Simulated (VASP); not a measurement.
ScGa3:

```
Sc Ga
1.0
     4.09500    0.00000    0.00000
     0.00000    4.09500    0.00000
     0.00000    0.00000    4.09500
Sc Ga
1 3
Direct
  0.00000 0.00000 0.00000
  0.00000 0.50000 0.50000
  0.50000 0.00000 0.50000
  0.50000 0.50000 0.00000
```

- Program: VASP 6.6.1
- Task: relaxation of cell and atoms
- Functional: PBEsol
- Potentials or basis: VASP PAW PBE potentials, release 64 (Sc_sv, Ga_d)
- Cutoff: 520 eV
- k mesh: 10 × 10 × 10
- Occupations: gaussian, width 0.1 eV
- Spin: no spin polarisation

At the start: pressure -2.6 GPa; volume 17.17 Å³/atom.

How do energy, volume and symmetry change on relaxing?

Over 5 steps the energy falls by 4.5 meV/atom and the volume is 16.62 Å³/atom (-3.2 %); space group Pm-3m (No. 221, to 0.05 Å).

Step by step:
| step | energy change (eV) | largest force (eV/Å) | pressure (GPa) | volume (Å³) |
| --- | --- | --- | --- | --- |
| 1 | 0.0000 | 0.0000 | -2.56 | 68.67 |
| 2 | -0.0169 | 0.0000 | 0.66 | 65.98 |
| 3 | -0.0180 | 0.0000 | -0.03 | 66.48 |
| 4 | -0.0180 | 0.0000 | 0.05 | 66.44 |
| 5 | -0.0180 | 0.0000 | -0.01 | 66.49 |

Final structure:
```
Sc Ga
1.0
     4.05122    0.00000    0.00000
     0.00000    4.05122    0.00000
     0.00000    0.00000    4.05122
Sc Ga
1 3
Direct
  0.00000 0.00000 0.00000
  0.00000 0.50000 0.50000
  0.50000 0.00000 0.50000
  0.50000 0.50000 0.00000
```

Caveat: the PAW data sets were made with another functional, which shifts forces and pressure a little.

Cost: the PBEsol cell relaxation behind this (4 atoms in its input) took 4.6 min (wall time) on one MPI rank of Intel Xeon Platinum 8259CL (Skylake/Cascade Lake). Launch command: `mpirun -np 1 vasp_std > vasp.out`. The host was shared, so the time is rough.
